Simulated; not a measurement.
**Cr3GaN: single point with PBEsol**

Crystal: Cr3GaN.

```
CELL_PARAMETERS angstrom
3.82920 0.00000 0.00000
0.00000 3.82920 0.00000
0.00000 0.00000 3.82920
ATOMIC_POSITIONS crystal
Ga 0.00000 0.00000 0.00000
Cr 0.50000 0.50000 0.00000
Cr 0.00000 0.50000 0.50000
Cr 0.50000 0.00000 0.50000
N 0.50000 0.50000 0.50000
```

The cell comes from a database or a generator and needn't be the stable form of this composition.

* Program: an electronic-structure code
* Task: single point
* Functional: PBEsol
* Potentials or basis: built-in PAW
* Cutoff: 420 eV (not typed: the program's choice for these potentials)
* k mesh: 7 × 7 × 7
* Occupations: fermi-dirac, width 0.05 eV
* Spin: collinear spin, ferromagnetic start
* Starting moments: [0.0, 3.0, 3.0, 3.0, 0.0] μB

```
Pressure               : -8.1 GPa
Band gap on the k mesh : none (metal or under the smearing width)
Net moment             : -0.42 μB per cell
Absolute moment        : 2.39 μB per cell
Site moments           : Ga +0.00; Cr -0.54, +0.74; N +0.01 μB
```

Levels at points of the mesh, in eV from the Fermi level:
Spin up:
| k point | band 27 | band 28 | band 29 | band 30 | band 31 | band 32 |
| --- | --- | --- | --- | --- | --- | --- |
| (0.00, 0.00, 0.00) | -2.40 | -0.22 | 0.40 | 0.42 | 0.42 | 0.75 |
Spin down:
```csv
k point,band 27,band 28,band 29,band 30,band 31,band 32,band 33,band 34
"(0.00, 0.00, 0.00)",-2.53,-0.14,-0.14,0.26,0.50,0.59,1.63,1.64
```

It took 18 s on 2 threads of AMD EPYC 9R45 96-Core Processor (Zen 5), with other jobs on the host, peak memory 0.88 GiB.

Caveat: the PAW data sets come from PBE, with cores solved anew for the run's functional, which leaves a small shift of forces and pressure; the starting moments weren't kept. With open d or f shells a metallic result of PBEsol can be an artefact of self-interaction; +U or a hybrid may open a gap.
